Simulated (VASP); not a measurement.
A run of VASP 6.6.1 is set up as follows.

The input INCAR:

```
PREC     = Accurate       # precision mode
ENCUT    = 520            # plane-wave cutoff, eV
EDIFF    = 1E-7           # SCF threshold, eV
ISMEAR   = 0              # smearing method
SIGMA    = 0.1            # smearing width, eV
LREAL    = F              # projectors in reciprocal space
LASPH    = T              # aspherical terms in the spheres
NELM     = 100            # most SCF steps
ALGO     = Fast           # electronic algorithm
ISIF     = 2              # what is computed and relaxed
LWAVE    = F              # write WAVECAR
LCHARG   = T              # write CHGCAR
LELF     = T              # ELF
LVHAR    = T            
NBANDS   = 18             # bands
```

Contents of KPOINTS:

```
Automatic mesh
0
Gamma
  6 6 6
```

POSCAR

```
TaS2
1.0
    1.6599990602      0.9584009043      6.0966700000
   -1.6599990602      0.9584009043      6.0966700000
    0.0000000000     -1.9168018086      6.0966700000
Ta S
1 2
Direct
    0.0000000000      0.0000000000      0.0000000000
    0.2500000000      0.2500000000      0.2500000000
    0.7500000000      0.7500000000      0.7500000000
```

Potentials or basis: VASP PAW LDA potentials, release 64 (Ta_pv, S).

Command:

```bash
$ cat potpaw_LDA.64/Ta_pv/POTCAR potpaw_LDA.64/S/POTCAR > POTCAR
$ mpirun -np 1 vasp_std > vasp.out
```

**Question.** Predict the pressure.

**Answer.** -1.0 GPa.

**Question.** Predict the band gap on the k mesh.

**Answer.** None (metal or under the smearing width).

**Question.** Predict the largest force.

**Answer.** 0.030 eV/Å.

Stress tensor (GPa, compression positive):
```
-0.85  0.00  0.00
 0.00 -0.85  0.00
 0.00  0.00 -1.25
```

Caveat: the k mesh is coarse (spacing up to 0.37 Å⁻¹), so the values aren't converged; the cell's inner coordinates are idealised or old, which leaves forces on the atoms. Spin-orbit coupling is left out, which matters for the levels of Ta.

The LDA single point behind this (3 atoms in its input) took 76 s of wall time on one MPI rank of AMD EPYC 9R45 (Zen 5). The host was shared, so the time is rough.
